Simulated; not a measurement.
**NMR crystallography of Mg3H2O4: given against relaxed positions**

Start: a COD entry (perhaps calculated rather than measured), atoms as given.

```
Mg H O
1.0
     3.05300    0.00000    0.00000
    -1.52650    2.64398    0.00000
     0.00000    0.00000   20.12500
Mg H O
6 4 8
Direct
  0.33333 0.66667 0.37290
  0.66667 0.33333 0.62710
  0.00000 0.00000 0.12710
  0.00000 0.00000 0.87290
  0.66667 0.33333 0.25010
  0.33333 0.66667 0.74990
  0.66667 0.33333 0.47740
  0.33333 0.66667 0.52260
  0.66667 0.33333 0.02260
  0.33333 0.66667 0.97740
  0.00000 0.00000 0.31130
  0.00000 0.00000 0.68870
  0.66667 0.33333 0.42820
  0.33333 0.66667 0.57180
  0.66667 0.33333 0.07180
  0.33333 0.66667 0.92820
  0.33333 0.66667 0.18870
  0.66667 0.33333 0.81130
```

Atoms are numbered from 1 in the order listed; like atoms form one site, named after its first atom.

All values are calculated (DFT, PBE, plane waves and PAW, scalar-relativistic, 420 eV cutoff, Γ-centred 9×9×2 k-points, Fermi–Dirac smearing 0.02 eV), not measured.

The largest force at the start is 1.1 eV/Å. Relaxing the ions at fixed cell moves them by 0.174 Å at most (atom 7, H) and 0.099 Å rms.

| site | atom | moved (Å) | first shell before | first shell after | V_zz before (10²¹ V/m²) | η before |
| --- | --- | --- | --- | --- | --- | --- |
| Mg1 | 1 | 0.099 | 6 O at 2.08–2.15 Å | 6 O at 2.06–2.15 Å | -0.070 | 0.00 |
| Mg3 | 3 | 0.068 | 6 O at 2.08–2.15 Å | 6 O at 2.06–2.15 Å | -0.074 | 0.00 |
| Mg5 | 5 | 0.085 | 6 O at 2.15 Å | 6 O at 2.15 Å | 0.075 | 0.00 |
| H7 | 7 | 0.174 | 1 O at 0.99 Å | 1 O at 0.96 Å | 3.74 | 0.00 |
| H9 | 9 | 0.004 | 1 O at 0.99 Å | 1 O at 0.97 Å | 3.72 | 0.00 |
| O11 | 11 | 0.091 | 6 Mg at 2.15 Å | 6 Mg at 2.15 Å | -0.55 | 0.00 |
| O13 | 13 | 0.148 | 1 H at 0.99 Å, 3 Mg at 2.08 Å | 1 H at 0.96 Å, 3 Mg at 2.06 Å | 14.68 | 0.00 |
| O15 | 15 | 0.020 | 1 H at 0.99 Å, 3 Mg at 2.08 Å | 1 H at 0.97 Å, 3 Mg at 2.06 Å | 14.66 | 0.00 |
| O17 | 17 | 0.075 | 6 Mg at 2.15 Å | 6 Mg at 2.15 Å | -0.51 | 0.00 |

**Question.** How do the gradients change?

**Answer.** 

```
site  atom  V_zz after  η after  change of V_zz
 Mg1     1        0.12     0.00           +0.19
 Mg3     3        0.12     0.00           +0.20
 Mg5     5        0.12     0.00           +0.04
  H7     7        4.59     0.00           +0.85
  H9     9        4.43     0.00           +0.71
 O11    11       -0.72     0.00           -0.17
 O13    13       14.56     0.00           -0.12
 O15    15       14.00     0.00           -0.66
 O17    17       -0.72     0.00           -0.21
```

The largest change of V_zz is on H7, from 3.74 to 4.59. In per cent, |V_zz| changes by +19 to +23 on H, -5 to +40 on O (all sites that start above 0.5). V_zz changes sign on Mg3 (same axis), Mg1 (same axis). The bonds to hydrogen get shorter (H–O from 0.99 to 0.96 Å), and the gradient at hydrogen rises steeply with it.

Time and hardware: of two timed runs behind this (inputs of 18 atoms), the shorter took 21 s of wall time and the longer 51 s, on one thread of Arm Neoverse V1. Launch command: `dft run input.yaml --threads 1 --pin off --max-ram 2560MiB --backend cpu --events-out ev --progress --plain --runs-dir out`. The hosts were shared, and the program was a development build.
